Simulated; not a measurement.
BiSe (Fm-3m): electronic heat capacity and spin susceptibility from the density of states

All numbers below come from DFT PBE, scalar-relativistic, plane waves, PAW.

Settings: cutoff 420 eV, Γ-centred mesh 12×12×12 on the computed 2-atom cell, Gaussian smearing of 0.10 eV; no spin polarisation.

Relaxed cell: Fm-3m, a = 6.163 Å, b = 6.163 Å, c = 6.163 Å, α = 90.00°, β = 90.00°, γ = 90.00°, 2 atoms in the primitive cell. Whether it is the stable form of this composition wasn't checked.

The density of states at the Fermi level is 1.577 states/eV in the cell of 2 atoms (1 formula unit; both spins, tetrahedra on a 18×18×18 mesh).

**Question.** What Sommerfeld coefficient and Pauli susceptibility does this give?

**Answer.** Per formula unit N(E_F) = 1.577 states/eV. γ = (π²/3) k_B² N(E_F) N_A = 2.357 mJ/(mol K²) per state/eV, so γ = 3.7 mJ/(mol K²), a mole of formula units. χ_P = μ_B² N(E_F) N_A = 3.23×10⁻⁵ emu/mol per state/eV gives 5.1×10⁻⁵ emu/mol. This is the bare band result: a measured γ of the same phase is as a rule larger by a factor 1 + λ from phonons and spin fluctuations, the spin part of χ is larger by the Stoner factor, and a measured χ also holds orbital and core terms. N(E_F) at one energy is sensitive to the mesh where the density of states has sharp peaks.

Spin-orbit coupling is left out, which matters for the bands of heavy elements. Spin polarisation was left out, and a magnetic state may lie lower.

Run time: a run of the PBE single point behind this (2 atoms in its input) took 31 s (wall time) on one thread of Intel Xeon Platinum 8259CL (Skylake/Cascade Lake). The command was `dft run input.yaml --threads 1 --pin off --max-ram 2560MiB --backend cpu --events-out ev --progress --plain --runs-dir out`. The host was shared, and the program was a development build.
